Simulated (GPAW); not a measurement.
# SnS (Pnma) in GPAW: convergence with empty bands an atom in the response

Aim: find how far empty bands an atom in the response must go before the results for SnS settle, at PBE. This setting moves, with any that are tied to it; all else stays.

Everything below comes from runs of GPAW 26.7.0. Logs are shortened: lines on timing, memory, paths and dates and some standing lists are left out, and cuts for length are marked. The log counts tension as positive stress, the text compression.

### Step 1. The structure

Symmetry: Pnma, No. 62, orthorhombic system. The conventional cell has a = 11.200 Å, b = 3.987 Å, c = 4.334 Å, α = 90.00°, β = 90.00°, γ = 90.00°. Sn (site symmetry m) is surrounded by 3 S at 2.63 to 2.67 Å. S (site symmetry m) has 3 Sn at 2.63 to 2.67 Å as nearest neighbours.

### Step 2. With empty bands an atom in the response 2

run.py

```python
import numpy as np
from ase.dft.bandgap import bandgap
from ase.io import read, write
from gpaw import GPAW, PW
from gpaw.response.df import DielectricFunction

atoms = read('SnS.cif')

calc = GPAW(mode=PW(400),
            xc='PBE',
            kpts={'size': (2, 4, 3), 'gamma': True},
            occupations={'name': 'fermi-dirac', 'width': 0.001},
            nbands=62,
            convergence={'density': 1e-06},
            maxiter=150,
            txt='gpaw.txt')
atoms.calc = calc
energy = atoms.get_potential_energy()
calc.write('gs.gpw')
write('result.traj', atoms)
print(f'Energy: {energy:.6f} eV')
print('Fermi level:', round(calc.get_fermi_level(), 4), 'eV')
print(f'Gap: {bandgap(calc)[0]:.4f} eV, direct: {bandgap(calc, direct=True)[0]:.4f} eV')

for size in [(2, 3, 3)]:
    name = 'x'.join(str(n) for n in size)
    dense = calc.fixed_density(kpts={'size': size, 'gamma': True},
                               nbands=62, convergence={'bands': 56},
                               update_fermi_level=True, txt=f'dense-{name}.txt')
    dense.write(f'{name}.gpw', mode='all')
    df = DielectricFunction(f'{name}.gpw', frequencies=np.array([0.0]), hilbert=False, eta=0.001,
                            ecut=80, nbands=56, intraband=False, txt=f'df-{name}.txt')
    for xc in ['RPA']:
        for direction in ['x', 'y', 'z', [0, 1, 1], [1, 0, 1], [1, 1, 0]]:
            e0, e = df.get_macroscopic_dielectric_constant(xc=xc, direction=direction)
            print(f'{name} {xc} {direction}: {e0:.4f} without, {e:.4f} with local fields')
```

SnS.cif

```cif
data_SnS
_cell_length_a 11.20000000
_cell_length_b 3.98700000
_cell_length_c 4.33400000
_cell_angle_alpha 90.00000000
_cell_angle_beta 90.00000000
_cell_angle_gamma 90.00000000
_space_group_name_H-M_alt 'P1'
_space_group_name_Hall 'P 1'
_space_group_IT_number 1
loop_
_space_group_symop_operation_xyz
'x,y,z'
loop_
_atom_site_label
_atom_site_type_symbol
_atom_site_symmetry_multiplicity
_atom_site_Wyckoff_symbol
_atom_site_fract_x
_atom_site_fract_y
_atom_site_fract_z
_atom_site_occupancy
Sn1 Sn 1 a 0.8806000000 0.7500000000 0.8802000000 1
Sn2 Sn 1 a 0.6194000000 0.2500000000 0.3802000000 1
Sn3 Sn 1 a 0.3806000000 0.7500000000 0.6198000000 1
Sn4 Sn 1 a 0.1194000000 0.2500000000 0.1198000000 1
S1 S 1 a 0.1492000000 0.7500000000 0.5207000000 1
S2 S 1 a 0.3508000000 0.2500000000 0.0207000000 1
S3 S 1 a 0.6492000000 0.7500000000 0.9793000000 1
S4 S 1 a 0.8508000000 0.2500000000 0.4793000000 1
```

Potentials or basis: GPAW PAW data sets (gpaw-data 1.2.1), pw.

Started as:

```bash
$ OMP_NUM_THREADS=1 python run.py
```

gpaw.txt:

```text
__  _  _
 | _ |_)|_||  |
 |__||  | ||/\| - 26.7.0

Input parameters:
  mode=PW(ecut=400.0),
  convergence={'density': 1e-06},
  kpts=MonkhorstPack(size=(2, 4, 3), gamma=True),
  maxiter=150,
  nbands=62,
  occupations=Occupations(name='fermi-dirac', width=0.001),
  xc=XC(name='PBE')

Diagonalizing LCAO Hamiltonian
Converting LCAO to pw mode
   .---------------------------.
  /|                 S     Sn  |
 * |         Sn                |
 | |   S                       |
 | |                     S     |
 | .---------------Sn----------.
 |/  Sn    S                  /
 *---------------------------*

Atoms  # Å, Bohr magnetons
|   | symbol |        x |        y |        z |    initial magnetic moments |
|---|--------|----------|----------|----------|-----------------------------|
| 0 |     Sn | 9.862720 | 2.990250 | 3.814787 | ( 0.0000,  0.0000,  0.0000) |
| 1 |     Sn | 6.937280 | 0.996750 | 1.647787 | ( 0.0000,  0.0000,  0.0000) |
| 2 |     Sn | 4.262720 | 2.990250 | 2.686213 | ( 0.0000,  0.0000,  0.0000) |
| 3 |     Sn | 1.337280 | 0.996750 | 0.519213 | ( 0.0000,  0.0000,  0.0000) |
| 4 |      S | 1.671040 | 2.990250 | 2.256714 | ( 0.0000,  0.0000,  0.0000) |
| 5 |      S | 3.928960 | 0.996750 | 0.089714 | ( 0.0000,  0.0000,  0.0000) |
| 6 |      S | 7.271040 | 2.990250 | 4.244286 | ( 0.0000,  0.0000,  0.0000) |
| 7 |      S | 9.528960 | 0.996750 | 2.077286 | ( 0.0000,  0.0000,  0.0000) |

Unit cell  # Å
| periodic |         x |        y |        z |   lengths |    angles |
|----------|-----------|----------|----------|-----------|-----------|
|      yes | 11.200000 | 0.000000 | 0.000000 | 11.200000 | 90.000000 |
|      yes |  0.000000 | 3.987000 | 0.000000 |  3.987000 | 90.000000 |
|      yes |  0.000000 | 0.000000 | 4.334000 |  4.334000 | 90.000000 |

Number of symmetries: 2
Symmetry operations  # r_c * U_cc + t_c -> r_c
|   | kind |            matrix            |
|---|------|------------------------------|
| 0 |  E   |  1, 0, 0,  0, 1, 0,  0, 0, 1 |
| 1 |  i   | -1, 0, 0,  0,-1, 0,  0, 0,-1 |

BZ-sampling:
[... 89 lines left out ...]

Reference energy: -715473.252819  # eV

eigensolver:
  PPCG
  Converge bands: occupied
  niter=2

density mixing:
  MSR1-Mixer
  Pratt-step length: 0.05
  Maximum mixing coefficient: 0.75
  Old densities: 10
  SVD Regularization: 0.005
  Good broyden scale: 1.0
  Trust region scale: 1.0
  Backstep threshold: 4.0
  History deletion threshold: 6.0
  Fourier metric: weight=20.0, sigma=0.015

occupation numbers:
  Fermi-Dirac:
    width: 0.0010  # eV

poisson solver:
  ecut: 3200.0  # eV

xc functional:
  name: PBE with 2 nearest neighbor stencil

convergence criteria:
- Maximum integral of absolute [dens]ity change: 1e-06 electrons / valence electron
- Maximum [total energy] change in last 3 cyles: 0.0005 eV / valence electron
- Maximum integral of absolute [eigenst]ate change: 4e-08 eV^2 / valence electron
maximum number of iterations: 150

SCF iterations
|iter     | |      energy | eigst |  dens |
|---------|-|-------------|-------|-------|
|iter:   1| |  -36.742421 | +0.03 |       |
|iter:   2| |  -36.549765 | -1.45 | -1.23 |
|iter:   3| |  -35.743694 | -1.65 | -1.28 |
|iter:   4| |  -35.678324 | -2.24 | -1.73 |
|iter:   5| |  -35.673191 | -3.27 | -2.11 |
|iter:   6| |  -35.678518c| -3.88 | -2.47 |
|iter:   7| |  -35.673311c| -4.36 | -2.64 |
|iter:   8| |  -35.673374c| -5.56 | -3.19 |
|iter:   9| |  -35.673379c| -6.77 | -3.81 |
|iter:  10| |  -35.673379c| -7.74c| -4.42 |
|iter:  11| |  -35.673379c| -8.07c| -4.98 |
|iter:  12| |  -35.673379c| -8.41c| -5.41 |
|iter:  13| |  -35.673379c| -8.87c| -6.02c|

Converged in 13 steps
Energy contributions relative to reference atoms: (reference = -715473.252819)

Energy contributions:
  Kinetic:          58.482471
  Coulomb:         -58.191670
  Zero:              0.468957
  External:          0.000000
  Xc:              -36.433138
  Entropy:          -0.000000
  Spinorbit:         0.000000
  ----------------------------
  Free energy:     -35.673379
  Extrapolated:    -35.673379

dipole moment: (0.000030, 0.000011, 0.000012)  # |e|*Ang

Fermi level: 6.548
Eigenvalues  # (at kpt = [0.000, 0.000, 0.000])
| band index |      eig [eV] | occ [0-2] |
|------------|---------------|-----------|
|          0 |       -15.311 |     2.000 |
|        ... |               |           |
|         32 |         2.776 |     2.000 |
|         33 |         2.809 |     2.000 |
|         34 |         3.531 |     2.000 |
|         35 |         3.823 |     2.000 |
|         36 |         4.039 |     2.000 |
|         37 |         4.776 |     2.000 |
[... 8 lines left out ...]
|         46 |        10.089 |     0.000 |
|         47 |        10.896 |     0.000 |
|        ... |               |           |
|         61 |        15.068 |     0.000 |

Gap: 1.026 eV
Transition (v -> c):
  (s=0, k=1, n=39, [0.00, 0.00, 0.33]) -> (s=0, k=0, n=40, [0.00, 0.00, 0.00])
Direct/indirect transitions are different
Direct gap: 1.272 eV
Transition at: (s=0, k=1, n=39, [0.00, 0.00, 0.33])
# Writing to gs.gpw (mode='')
```

stdout:

```text
Energy: -35.673379 eV
Fermi level: 6.5484 eV
Gap: 1.0262 eV, direct: 1.2718 eV
2x3x3 RPA x: 19.7636 without, 18.1398 with local fields
2x3x3 RPA y: 25.4902 without, 22.9858 with local fields
2x3x3 RPA z: 17.6624 without, 15.6378 with local fields
2x3x3 RPA [0, 1, 1]: 21.5763 without, 19.3118 with local fields
2x3x3 RPA [1, 0, 1]: 18.7130 without, 16.8888 with local fields
2x3x3 RPA [1, 1, 0]: 22.6269 without, 20.5628 with local fields
```

Wall time 2.2 min (1 thread of Arm Neoverse V1, shared host); peak memory 0.49 GiB.

Results:

| Quantity | Value |
| --- | --- |
| Free energy | -35.6734 eV |
| Band gap on the k mesh | 1.03 eV, indirect (least direct gap 1.27 eV) |
| Electronic dielectric tensor (diagonal) | 18.14, 22.99, 15.64 |

### Step 3. With empty bands an atom in the response 3

Changes to run.py since step 2:

```diff
@@ -27,3 +27,3 @@
     dense = calc.fixed_density(kpts={'size': size, 'gamma': True},
-                               nbands=62, convergence={'bands': 56},
+                               nbands=70, convergence={'bands': 64},
                                update_fermi_level=True, txt=f'dense-{name}.txt')
@@ -31,3 +31,3 @@
     df = DielectricFunction(f'{name}.gpw', frequencies=np.array([0.0]), hilbert=False, eta=0.001,
-                            ecut=80, nbands=56, intraband=False, txt=f'df-{name}.txt')
+                            ecut=80, nbands=64, intraband=False, txt=f'df-{name}.txt')
     for xc in ['RPA']:
```

SnS.cif is that of step 2.

Potentials or basis: GPAW PAW data sets (gpaw-data 1.2.1), pw.

Started as:

```bash
$ OMP_NUM_THREADS=1 python run.py
```

Run time: 2.6 min. Hardware: 1 thread of Arm Neoverse V1, shared host; peak memory 0.5 GiB.

What came out:

```yaml
Free_energy: -35.6734 eV
Band_gap_on_the_k_mesh: 1.03 eV, indirect (least direct gap 1.27 eV)
Electronic_dielectric_tensor_diagonal: 18.26, 23.14, 15.85
```

### Step 4. With empty bands an atom in the response 5

Changes to run.py since step 3:

```diff
@@ -27,3 +27,3 @@
     dense = calc.fixed_density(kpts={'size': size, 'gamma': True},
-                               nbands=70, convergence={'bands': 64},
+                               nbands=86, convergence={'bands': 80},
                                update_fermi_level=True, txt=f'dense-{name}.txt')
@@ -31,3 +31,3 @@
     df = DielectricFunction(f'{name}.gpw', frequencies=np.array([0.0]), hilbert=False, eta=0.001,
-                            ecut=80, nbands=64, intraband=False, txt=f'df-{name}.txt')
+                            ecut=80, nbands=80, intraband=False, txt=f'df-{name}.txt')
     for xc in ['RPA']:
```

SnS.cif is that of step 3.

Started as:

```bash
$ OMP_NUM_THREADS=1 python run.py
```

It took 3.2 min on 1 thread of Arm Neoverse V1, shared host; peak memory 0.53 GiB.

What came out:

- Free energy: -35.6734 eV
- Band gap on the k mesh: 1.03 eV, indirect (least direct gap 1.27 eV)
- Electronic dielectric tensor (diagonal): 18.32, 23.21, 15.93

### Step 5. With empty bands an atom in the response 8

Changes to run.py since step 4:

```diff
@@ -27,3 +27,3 @@
     dense = calc.fixed_density(kpts={'size': size, 'gamma': True},
-                               nbands=86, convergence={'bands': 80},
+                               nbands=110, convergence={'bands': 104},
                                update_fermi_level=True, txt=f'dense-{name}.txt')
@@ -31,3 +31,3 @@
     df = DielectricFunction(f'{name}.gpw', frequencies=np.array([0.0]), hilbert=False, eta=0.001,
-                            ecut=80, nbands=80, intraband=False, txt=f'df-{name}.txt')
+                            ecut=80, nbands=104, intraband=False, txt=f'df-{name}.txt')
     for xc in ['RPA']:
```

SnS.cif is that of step 4.

Started as:

```bash
$ OMP_NUM_THREADS=1 python run.py
```

Run time: 4.9 min. Hardware: 1 thread of Arm Neoverse V1, shared host; peak memory 0.57 GiB.

The run converged. Its results:

* Free energy: -35.6734 eV
* Band gap on the k mesh: 1.03 eV, indirect (least direct gap 1.27 eV)
* Electronic dielectric tensor (diagonal): 18.36, 23.27, 15.98

### Step 6. With empty bands an atom in the response 12

Changes to run.py since step 5:

```diff
@@ -27,3 +27,3 @@
     dense = calc.fixed_density(kpts={'size': size, 'gamma': True},
-                               nbands=110, convergence={'bands': 104},
+                               nbands=142, convergence={'bands': 136},
                                update_fermi_level=True, txt=f'dense-{name}.txt')
@@ -31,3 +31,3 @@
     df = DielectricFunction(f'{name}.gpw', frequencies=np.array([0.0]), hilbert=False, eta=0.001,
-                            ecut=80, nbands=104, intraband=False, txt=f'df-{name}.txt')
+                            ecut=80, nbands=136, intraband=False, txt=f'df-{name}.txt')
     for xc in ['RPA']:
```

SnS.cif is that of step 5.

Potentials or basis: GPAW PAW data sets (gpaw-data 1.2.1), pw.

Started as:

```bash
$ OMP_NUM_THREADS=1 python run.py
```

Wall time 6.8 min (1 thread of Arm Neoverse V1, shared host); peak memory 0.62 GiB.

Results (log left out):

```
Free energy                             : -35.6734 eV
Band gap on the k mesh                  : 1.03 eV, indirect (least direct gap 1.27 eV)
Electronic dielectric tensor (diagonal) : 18.39, 23.32, 16.01
```

### Step 7. With empty bands an atom in the response 18

Changes to run.py since step 6:

```diff
@@ -27,3 +27,3 @@
     dense = calc.fixed_density(kpts={'size': size, 'gamma': True},
-                               nbands=142, convergence={'bands': 136},
+                               nbands=190, convergence={'bands': 184},
                                update_fermi_level=True, txt=f'dense-{name}.txt')
@@ -31,3 +31,3 @@
     df = DielectricFunction(f'{name}.gpw', frequencies=np.array([0.0]), hilbert=False, eta=0.001,
-                            ecut=80, nbands=136, intraband=False, txt=f'df-{name}.txt')
+                            ecut=80, nbands=184, intraband=False, txt=f'df-{name}.txt')
     for xc in ['RPA']:
```

SnS.cif is that of step 6.

Started as:

```bash
$ OMP_NUM_THREADS=1 python run.py
```

Wall time 10 min (1 thread of Arm Neoverse V1, shared host); peak memory 0.74 GiB.

The run converged. Its results:

```
Free energy                             : -35.6734 eV
Band gap on the k mesh                  : 1.03 eV, indirect (least direct gap 1.27 eV)
Electronic dielectric tensor (diagonal) : 18.42, 23.38, 16.04
```

### Step 8. With empty bands an atom in the response 26

Changes to run.py since step 7:

```diff
@@ -27,3 +27,3 @@
     dense = calc.fixed_density(kpts={'size': size, 'gamma': True},
-                               nbands=190, convergence={'bands': 184},
+                               nbands=254, convergence={'bands': 248},
                                update_fermi_level=True, txt=f'dense-{name}.txt')
@@ -31,3 +31,3 @@
     df = DielectricFunction(f'{name}.gpw', frequencies=np.array([0.0]), hilbert=False, eta=0.001,
-                            ecut=80, nbands=184, intraband=False, txt=f'df-{name}.txt')
+                            ecut=80, nbands=248, intraband=False, txt=f'df-{name}.txt')
     for xc in ['RPA']:
```

SnS.cif is that of step 7.

Started as:

```bash
$ OMP_NUM_THREADS=1 python run.py
```

Run time: 20 min. Hardware: 1 thread of Arm Neoverse V1, shared host; peak memory 0.78 GiB.

The run converged. Its results:

```
Free energy                             : -35.6734 eV
Band gap on the k mesh                  : 1.03 eV, indirect (least direct gap 1.27 eV)
Electronic dielectric tensor (diagonal) : 18.43, 23.41, 16.05
```

### Step 9. The series at a glance

| empty bands an atom in the response | dielectric constant | SCF cycles | CPU time (s) | peak memory (GiB) |
| --- | --- | --- | --- | --- |
| 2 | 18.921 | 13 | 130 | 0.49 |
| 3 | 19.083 | 13 | 160 | 0.5 |
| 5 | 19.150 | 13 | 190 | 0.53 |
| 8 | 19.203 | 13 | 300 | 0.57 |
| 12 | 19.243 | 13 | 410 | 0.62 |
| 18 | 19.280 | 13 | 600 | 0.74 |
| 26 | 19.298 | 13 | 1200 | 0.78 |

Against the tightest run, the dielectric constant stays within 0.05 from 18 on. The tightest run that finished is the yardstick and may itself not be fully converged.

Caveats: all runs use coarse meshes; the long-wavelength limit can be off by a per cent or two; spin-orbit coupling is left out, which moves the levels of the heavy elements; an odd mesh through Γ misses points on the zone boundary, where band edges often lie.
